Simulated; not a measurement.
## SrCa2Sc6O12 — 43Ca NMR of the central transition

Cell: a Materials Project structure (computed, not necessarily an observed phase).

Space group P-3 (No. 147); a = 9.7090, c = 3.1922 Å, γ = 120.00°.

```
site  Wyckoff  site symmetry       x       y       z
  Sr       1b           -3..  0.0000  0.0000  0.5000
  Ca       2d            3..  0.3333  0.6667  0.7490
  Sc       6g              1  0.3484  0.3502  0.7552
 O10       6g              1  0.5255  0.1277  0.7501
 O16       6g              1  0.1911  0.8927  0.7464
```

One atom of each set is listed.

Computed with an electronic-structure code: DFT, r2SCAN, plane waves and PAW, scalar-relativistic, 500 eV cutoff, Γ-centred 3×3×7 k-points, Fermi–Dirac smearing 0.02 eV.

43Ca has I = 7/2 and Q = -40.80 mb (Pyykkö 2018); at 35.2 T its Larmor frequency is ν₀ = 101.0 MHz. Only the quadrupole interaction is simulated: positions count from each site's isotropic chemical shift, and J coupling is left out, as are shift anisotropy and dipolar coupling, which fast spinning averages.

**Question.** Give C_Q, η, the quadrupolar product P_Q = |C_Q|(1 + η²/3)^½, the second-order isotropic shift and the breadth of the pattern (fast magic-angle spinning) for each Ca site.

**Answer.** 

```csv
site,first shell,C_Q (MHz),η,P_Q (MHz),δ_QIS (ppm),breadth (kHz)
Ca,6 O at 2.38 Å,3.69,0.00,3.69,-3.41,0.738
```

δ_QIS = −(ν_Q²/30ν₀²)[I(I+1) − 3/4](1 + η²/3) × 10⁶ ppm with ν_Q = 3|C_Q|/[2I(2I−1)]; it falls as 1/B₀² in ppm, and the breadth as 1/B₀ in kHz.

An axis of threefold or higher order runs through Ca, so V_zz lies along it and η is zero.

The run behind this (21 atoms in its input) took 93 s of wall time on one thread of Arm Neoverse V2. Launch command: `dft run input.yaml --threads 1 --pin off --max-ram 2560MiB --backend cpu --events-out ev --progress --plain --runs-dir out`. The host was shared, and the program was a development build.
